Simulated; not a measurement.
**Nb2N: relaxation of cell and atoms with RPBE+D4**

Nb2N:

```
Nb N
1.0
     3.15742    0.00000    0.00000
    -1.57871    2.73441    0.00000
     0.00000    0.00000    4.85669
Nb N
2 1
Direct
  0.33333 0.66667 0.74758
  0.66667 0.33333 0.25242
  0.00000 0.00000 0.50000
```

The cell comes from a database or a generator and needn't be the stable form of this composition.

| Property | Result |
| --- | --- |
| Program | unnamed code |
| Task | relaxation of cell and atoms |
| Functional | RPBE |
| Dispersion | D4 |
| Potentials or basis | built-in PAW |
| Cutoff | 420 eV (not typed: the program's choice for these potentials) |
| k mesh | 10 × 10 × 6 |
| Occupations | fermi-dirac, width 0.05 eV |
| Spin | no spin polarisation |

| Property | Result |
| --- | --- |
| Relaxed volume | 13.55 Å³/atom |
| Relaxed cell | a = 3.123 Å, b = 3.123 Å, c = 4.812 Å, α = 90.00°, β = 90.00°, γ = 120.00° |
| Space group after relaxing (to 0.05 Å) | P-3m1 (No. 164) |
| Energy gained by relaxing | 10.4 meV/atom |
| Ionic steps | 7 |
| Pressure after relaxing | 0.0 GPa |
| Band gap on the k mesh | none (metal or under the smearing width) |

The path:
```csv
step,energy change (eV),largest force (eV/Å),volume (Å³)
1,0.0000,0.2247,41.93
2,-0.0290,0.2060,40.91
3,-0.0325,0.0007,40.69
4,-0.0326,0.0019,40.65
5,-0.0311,0.0020,40.65
6,-0.0311,0.0001,40.64
7,-0.0311,0.0001,40.64
```

Final structure:
```cif
data_structure
_symmetry_space_group_name_H-M 'P 1'
_symmetry_Int_Tables_number 1
_cell_length_a 3.1228
_cell_length_b 3.1228
_cell_length_c 4.8125
_cell_angle_alpha 90.000
_cell_angle_beta 90.000
_cell_angle_gamma 120.000
_cell_volume 40.64
loop_
_atom_site_label
_atom_site_type_symbol
_atom_site_fract_x
_atom_site_fract_y
_atom_site_fract_z
_atom_site_occupancy
Nb1 Nb 0.33333 0.66667 0.74763 1
Nb2 Nb 0.66667 0.33333 0.25237 1
N1 N 0.00000 0.00000 0.50000 1
```

Levels at points of the mesh, in eV from the Fermi level:
| k point | band 12 | band 13 | band 14 | band 15 | band 16 | band 17 | band 18 | band 19 |
| --- | --- | --- | --- | --- | --- | --- | --- | --- |
| (0.00, 0.00, 0.00) | -5.88 | -3.28 | -0.43 | -0.31 | -0.31 | 0.10 | 0.10 | 0.67 |
| (0.00, 0.00, -0.50) | -6.04 | -2.02 | -1.78 | -1.11 | -1.11 | 1.84 | 1.84 | 1.94 |
| (0.00, -0.50, 0.00) | -5.85 | -4.05 | -2.03 | -0.87 | 1.68 | 2.00 | 3.22 | 3.23 |
| (0.00, -0.50, -0.50) | -5.75 | -2.92 | -1.53 | -1.28 | 0.31 | 0.74 | 2.54 | 2.92 |

It took 13 s on 2 threads of Arm Neoverse V2, with other jobs on the host, peak memory 0.37 GiB.

Caveat: the plane-wave basis is chosen anew once the cell has moved, so the energies of steps on either side of that aren't comparable; pairwise dispersion overbinds metals, which lowers pressure and volume; the PAW data sets come from PBE, with cores solved anew for the run's functional, which leaves a small shift of forces and pressure.
